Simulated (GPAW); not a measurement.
Wanted: an ASE script for a GPAW 26.7.0 run.

```
Task                : equation of state
Functional          : SCAN
Dispersion          : D3
Potentials or basis : GPAW PAW data sets (gpaw-data 1.2.1)
Cutoff              : 800 eV
Basis               : pw
k mesh              : 10 × 10 × 10
Occupations         : fermi-dirac, width 0.05 eV
Spin                : no spin polarisation
Maxiter             : 150
Eos scales          : [0.94, 0.96, 0.98, 1.0, 1.02, 1.04, 1.06]
```

The structure of C lies in C.cif:

```cif
data_C
_cell_length_a 3.56674000
_cell_length_b 3.56674000
_cell_length_c 3.56674000
_cell_angle_alpha 90.00000000
_cell_angle_beta 90.00000000
_cell_angle_gamma 90.00000000
_space_group_name_H-M_alt 'Fd-3m'
_space_group_name_Hall 'F 4d 2 3 -1d'
_space_group_IT_number 227
loop_
_space_group_symop_operation_xyz
'x,y,z'
'-y+1/4,x+1/4,z+1/4'
'-x,-y+1/2,z+1/2'
'y+3/4,-x+1/4,z+3/4'
'x,-y,-z'
'-y+1/4,-x+3/4,-z+3/4'
'-x,y+1/2,-z+1/2'
'y+3/4,x+3/4,-z+1/4'
'z,x,y'
'z+1/4,-y+1/4,x+1/4'
'z+1/2,-x,-y+1/2'
'z+3/4,y+3/4,-x+1/4'
'-z,x,-y'
'-z+3/4,-y+1/4,-x+3/4'
'-z+1/2,-x,y+1/2'
'-z+1/4,y+3/4,x+3/4'
'y,z,x'
'x+1/4,z+1/4,-y+1/4'
'-y+1/2,z+1/2,-x'
'-x+1/4,z+3/4,y+3/4'
'-y,-z,x'
'-x+3/4,-z+3/4,-y+1/4'
'y+1/2,-z+1/2,-x'
'x+3/4,-z+1/4,y+3/4'
'-x+1/4,-y+1/4,-z+1/4'
'y,-x,-z'
'x+1/4,y+3/4,-z+3/4'
'-y+1/2,x,-z+1/2'
'-x+1/4,y+1/4,z+1/4'
'y,x+1/2,z+1/2'
'x+1/4,-y+3/4,z+3/4'
'-y+1/2,-x+1/2,z'
'-z+1/4,-x+1/4,-y+1/4'
'-z,y,-x'
'-z+3/4,x+1/4,y+3/4'
'-z+1/2,-y+1/2,x'
'z+1/4,-x+1/4,y+1/4'
'z+1/2,y,x+1/2'
'z+3/4,x+1/4,-y+3/4'
'z,-y+1/2,-x+1/2'
'-y+1/4,-z+1/4,-x+1/4'
'-x,-z,y'
'y+3/4,-z+3/4,x+1/4'
'x,-z+1/2,-y+1/2'
'y+1/4,z+1/4,-x+1/4'
'x+1/2,z+1/2,y'
'-y+3/4,z+3/4,x+1/4'
'-x+1/2,z,-y+1/2'
'x,y+1/2,z+1/2'
'-y+1/4,x+3/4,z+3/4'
'-x,-y,z'
'y+3/4,-x+3/4,z+1/4'
'x,-y+1/2,-z+1/2'
'-y+1/4,-x+1/4,-z+1/4'
'-x,y,-z'
'y+3/4,x+1/4,-z+3/4'
'z,x+1/2,y+1/2'
'z+1/4,-y+3/4,x+3/4'
'z+1/2,-x+1/2,-y'
'z+3/4,y+1/4,-x+3/4'
'-z,x+1/2,-y+1/2'
'-z+3/4,-y+3/4,-x+1/4'
'-z+1/2,-x+1/2,y'
'-z+1/4,y+1/4,x+1/4'
'y,z+1/2,x+1/2'
'x+1/4,z+3/4,-y+3/4'
'-y+1/2,z,-x+1/2'
'-x+1/4,z+1/4,y+1/4'
'-y,-z+1/2,x+1/2'
'-x+3/4,-z+1/4,-y+3/4'
'y+1/2,-z,-x+1/2'
'x+3/4,-z+3/4,y+1/4'
'-x+1/4,-y+3/4,-z+3/4'
'y,-x+1/2,-z+1/2'
'x+1/4,y+1/4,-z+1/4'
'-y+1/2,x+1/2,-z'
'-x+1/4,y+3/4,z+3/4'
'y,x,z'
'x+1/4,-y+1/4,z+1/4'
'-y+1/2,-x,z+1/2'
'-z+1/4,-x+3/4,-y+3/4'
'-z,y+1/2,-x+1/2'
'-z+3/4,x+3/4,y+1/4'
'-z+1/2,-y,x+1/2'
'z+1/4,-x+3/4,y+3/4'
'z+1/2,y+1/2,x'
'z+3/4,x+3/4,-y+1/4'
'z,-y,-x'
'-y+1/4,-z+3/4,-x+3/4'
'-x,-z+1/2,y+1/2'
'y+3/4,-z+1/4,x+3/4'
'x,-z,-y'
'y+1/4,z+3/4,-x+3/4'
'x+1/2,z,y+1/2'
'-y+3/4,z+1/4,x+3/4'
'-x+1/2,z+1/2,-y'
'x+1/2,y,z+1/2'
'-y+3/4,x+1/4,z+3/4'
'-x+1/2,-y+1/2,z'
'y+1/4,-x+1/4,z+1/4'
'x+1/2,-y,-z+1/2'
'-y+3/4,-x+3/4,-z+1/4'
'-x+1/2,y+1/2,-z'
'y+1/4,x+3/4,-z+3/4'
'z+1/2,x,y+1/2'
'z+3/4,-y+1/4,x+3/4'
'z,-x,-y'
'z+1/4,y+3/4,-x+3/4'
'-z+1/2,x,-y+1/2'
'-z+1/4,-y+1/4,-x+1/4'
'-z,-x,y'
'-z+3/4,y+3/4,x+1/4'
'y+1/2,z,x+1/2'
'x+3/4,z+1/4,-y+3/4'
'-y,z+1/2,-x+1/2'
'-x+3/4,z+3/4,y+1/4'
'-y+1/2,-z,x+1/2'
'-x+1/4,-z+3/4,-y+3/4'
'y,-z+1/2,-x+1/2'
'x+1/4,-z+1/4,y+1/4'
'-x+3/4,-y+1/4,-z+3/4'
'y+1/2,-x,-z+1/2'
'x+3/4,y+3/4,-z+1/4'
'-y,x,-z'
'-x+3/4,y+1/4,z+3/4'
'y+1/2,x+1/2,z'
'x+3/4,-y+3/4,z+1/4'
'-y,-x+1/2,z+1/2'
'-z+3/4,-x+1/4,-y+3/4'
'-z+1/2,y,-x+1/2'
'-z+1/4,x+1/4,y+1/4'
'-z,-y+1/2,x+1/2'
'z+3/4,-x+1/4,y+3/4'
'z,y,x'
'z+1/4,x+1/4,-y+1/4'
'z+1/2,-y+1/2,-x'
'-y+3/4,-z+1/4,-x+3/4'
'-x+1/2,-z,y+1/2'
'y+1/4,-z+3/4,x+3/4'
'x+1/2,-z+1/2,-y'
'y+3/4,z+1/4,-x+3/4'
'x,z+1/2,y+1/2'
'-y+1/4,z+3/4,x+3/4'
'-x,z,-y'
'x+1/2,y+1/2,z'
'-y+3/4,x+3/4,z+1/4'
'-x+1/2,-y,z+1/2'
'y+1/4,-x+3/4,z+3/4'
'x+1/2,-y+1/2,-z'
'-y+3/4,-x+1/4,-z+3/4'
'-x+1/2,y,-z+1/2'
'y+1/4,x+1/4,-z+1/4'
'z+1/2,x+1/2,y'
'z+3/4,-y+3/4,x+1/4'
'z,-x+1/2,-y+1/2'
'z+1/4,y+1/4,-x+1/4'
'-z+1/2,x+1/2,-y'
'-z+1/4,-y+3/4,-x+3/4'
'-z,-x+1/2,y+1/2'
'-z+3/4,y+1/4,x+3/4'
'y+1/2,z+1/2,x'
'x+3/4,z+3/4,-y+1/4'
'-y,z,-x'
'-x+3/4,z+1/4,y+3/4'
'-y+1/2,-z+1/2,x'
'-x+1/4,-z+1/4,-y+1/4'
'y,-z,-x'
'x+1/4,-z+3/4,y+3/4'
'-x+3/4,-y+3/4,-z+1/4'
'y+1/2,-x+1/2,-z'
'x+3/4,y+1/4,-z+3/4'
'-y,x+1/2,-z+1/2'
'-x+3/4,y+3/4,z+1/4'
'y+1/2,x,z+1/2'
'x+3/4,-y+1/4,z+3/4'
'-y,-x,z'
'-z+3/4,-x+3/4,-y+1/4'
'-z+1/2,y+1/2,-x'
'-z+1/4,x+3/4,y+3/4'
'-z,-y,x'
'z+3/4,-x+3/4,y+1/4'
'z,y+1/2,x+1/2'
'z+1/4,x+3/4,-y+3/4'
'z+1/2,-y,-x+1/2'
'-y+3/4,-z+3/4,-x+1/4'
'-x+1/2,-z+1/2,y'
'y+1/4,-z+1/4,x+1/4'
'x+1/2,-z,-y+1/2'
'y+3/4,z+3/4,-x+1/4'
'x,z,y'
'-y+1/4,z+1/4,x+1/4'
'-x,z+1/2,-y+1/2'
loop_
_atom_site_label
_atom_site_type_symbol
_atom_site_symmetry_multiplicity
_atom_site_Wyckoff_symbol
_atom_site_fract_x
_atom_site_fract_y
_atom_site_fract_z
_atom_site_occupancy
C1 C 8 a 0.2500000000 0.2500000000 0.2500000000 1
```

This isn't the form of C at room conditions, which is graphite.

One way to write it, as run:

run.py

```python
import spglib
from ase import Atoms
from ase.calculators.mixing import SumCalculator
from ase.eos import EquationOfState
from ase.io import Trajectory, read
from ase.units import GPa
from dftd3.ase import DFTD3
from gpaw import GPAW, PW

atoms = read('C.cif')
cell, positions, numbers = spglib.find_primitive(
    (atoms.cell[:], atoms.get_scaled_positions(), atoms.numbers), symprec=1e-4)
atoms = Atoms(numbers, cell=cell, scaled_positions=positions, pbc=True)

traj = Trajectory('eos.traj', 'w')
volumes, energies = [], []
for x in [0.94, 0.96, 0.98, 1.0, 1.02, 1.04, 1.06]:
    a = atoms.copy()
    a.set_cell(atoms.cell * x**(1 / 3), scale_atoms=True)
    calc = GPAW(mode=PW(800),
                xc='MGGA_X_SCAN+MGGA_C_SCAN',
                kpts={'size': (10, 10, 10), 'gamma': True},
                occupations={'name': 'fermi-dirac', 'width': 0.05},
                nbands=11,
                convergence={'density': 1e-05, 'energy': 1e-05},
                maxiter=150,
                txt=f'eos-{x:.2f}.txt')
    a.calc = SumCalculator([calc, DFTD3(method='scan', damping='d3zero')])
    energies.append(a.get_potential_energy())
    volumes.append(a.get_volume())
    p = -a.get_stress()[:3].mean() / GPa
    calc.write(f'eos-{x:.2f}.gpw')
    traj.write(a)
    print(f'{x:.2f} {volumes[-1]:10.4f} A^3 {energies[-1]:14.6f} eV {p:9.3f} GPa', flush=True)

v0, e0, B = EquationOfState(volumes, energies, eos='birchmurnaghan').fit()
print(f'V0 = {v0:.4f} A^3, E0 = {e0:.6f} eV, B0 = {B / GPa:.2f} GPa')
```

Potentials or basis: GPAW PAW data sets (gpaw-data 1.2.1), pw.

Command:

```bash
$ OMP_NUM_THREADS=1 python run.py
```

It gave:

| Quantity | Value |
| --- | --- |
| Equilibrium volume | 5.59 Å³/atom (rough: see the caveat) |
| Bulk modulus | 465 GPa (rough) |

Caveat: the PAW data sets were made with another functional, which shifts forces and pressure a little.

Wall time 87 s on 1 thread of Intel(R) Xeon(R) 6975P-C (Granite Rapids), on a shared host, peak memory 0.29 GiB.
